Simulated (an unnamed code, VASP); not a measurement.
## SiC (Moissanite) in VASP and in the unnamed code

INCAR

```
PREC = Accurate
ENCUT = 600
EDIFF = 1E-7
ISMEAR = -1
SIGMA = 0.05
LREAL = F
LASPH = T
NELM = 100
ALGO = Normal
ISIF = 3
LWAVE = F
LCHARG = F
GGA = RP
IBRION = 2
NSW = 60
EDIFFG = -0.01
```

File KPOINTS:

```
regular mesh
0
Gamma
  10 10 5
```

The input POSCAR:

```
SiC
1.0
    3.0760000000      0.0000000000      0.0000000000
   -1.5380000000      2.6638941420      0.0000000000
    0.0000000000      0.0000000000      5.0480000000
Si C
2 2
Direct
    0.6666666667      0.3333333333      0.5000000000
    0.3333333333      0.6666666667      0.0000000000
    0.6666666667      0.3333333333      0.8850000000
    0.3333333333      0.6666666667      0.3850000000
```

input.yaml

```yaml
crystal:
  lattice:
    - [3.076, 0.0, 0.0]
    - [-1.538, 2.663894142, 0.0]
    - [0.0, 0.0, 5.048]
  atoms:
    - { symbol: Si, position: [0.6666666667, 0.3333333333, 0.5] }
    - { symbol: Si, position: [0.3333333333, 0.6666666667, 0.0] }
    - { symbol: C, position: [0.6666666667, 0.3333333333, 0.885] }
    - { symbol: C, position: [0.3333333333, 0.6666666667, 0.385] }
hamiltonian:
  xc: rpbe
  pseudopotentials: { kind: paw }
kpoints:
  mp_grid: { grid: [10, 10, 5] }
scf:
  occupations: { method: fermi_dirac, width: 0.05 }
output:
  forces: true
  stress: true
relax:
  f_tol: 0.01
  max_steps: 40
  cell: { stress_tol: 0.05 }
```

Alike in both runs: task relaxation of cell and atoms; functional RPBE; k mesh 10 × 10 × 5; occupations fermi-dirac, width 0.05 eV; no spin polarisation.

```csv
,VASP,unnamed code
version,VASP 6.6.1,unnamed code
potentials or method,"VASP PAW PBE potentials, release 64 (Si, C)",unnamed-code PAW
plane-wave cutoff (eV),600,420
valence electrons in the cell,16,16
```

|  | VASP | unnamed code | unnamed code less VASP |
| --- | --- | --- | --- |
| relaxed volume (Å³/atom) | 10.62 | 10.66 | +0.038 |
| relaxed cell length with the largest relative difference (Å) | 5.093 | 5.099 | +0.0061 |
| energy change over the relaxation (meV/atom) | -14 | -16 | -1.3 |

Caveats: the PAW data sets were made with another functional, which shifts forces and pressure a little (VASP); the plane-wave basis is chosen anew once the cell has moved, so the energies of steps on either side of that aren't comparable (unnamed code); the PAW data sets come from PBE, with cores solved anew for the run's functional, which leaves a small shift of forces and pressure (unnamed code). A k mesh can miss the band edges. Zero-point motion and thermal expansion aren't in these numbers.

Cost of the runs:

- unnamed code: 7.3 s of wall time on 2 threads of an Arm Neoverse V2, started by `dft run input.yaml --threads 2 --pin off --max-ram 5120MiB --backend cpu --events-out ev --progress --plain --runs-dir out`.

Each time is that of a single run on a shared host, so it is rough. The unnamed code's time covers its whole relaxation, of 8 steps. The unnamed code was a development build.
